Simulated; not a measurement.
Relax this structure to zero stress and force, keeping its symmetry:

```cif
data_structure
_symmetry_space_group_name_H-M 'Pm-3m'
_symmetry_Int_Tables_number 221
_cell_length_a 3.2540
_cell_length_b 3.2540
_cell_length_c 3.2540
_cell_angle_alpha 90.000
_cell_angle_beta 90.000
_cell_angle_gamma 90.000
_cell_volume 34.46
loop_
_atom_site_label
_atom_site_type_symbol
_atom_site_symmetry_multiplicity
_atom_site_Wyckoff_symbol
_atom_site_fract_x
_atom_site_fract_y
_atom_site_fract_z
_atom_site_occupancy
Ti1 Ti 1 b 0.50000 0.50000 0.50000 1
Au1 Au 1 a 0.00000 0.00000 0.00000 1
```

Method: DFT PBE, scalar-relativistic, plane waves, PAW.

Plane waves to 420 eV, a k mesh through Γ of 14×14×14 on the computed 2-atom cell and Gaussian smearing (0.10 eV); no spin polarisation.

Problem. What does it relax to?

Solution. The volume increases by 0.15 Å³/atom to 17.38 Å³/atom, and the energy falls by 0.6 meV/atom. Final structure:
```yaml
crystal:
  lattice:
    - [3.26363, 0.00000, 0.00000]
    - [0.00000, 3.26363, 0.00000]
    - [0.00000, 0.00000, 3.26363]
  atoms:
    - { symbol: Ti, position: [0.50000, 0.50000, 0.50000] }
    - { symbol: Au, position: [0.00000, 0.00000, 0.00000] }
```

Spin–orbit coupling is left out, which can shift energies with elements as heavy as these. Spin polarisation was left out, and a magnetic state may lie lower.

A run of the PBE cell relaxation behind this (2 atoms in its input) needed 4.1 s (wall time) on 2 threads of AMD EPYC 9R45 (Zen 5). Command: `dft run input.yaml --threads 2 --pin off --max-ram 5120MiB --backend cpu --events-out ev --progress --plain --runs-dir out`. The host was shared with other jobs. The program was a development build.
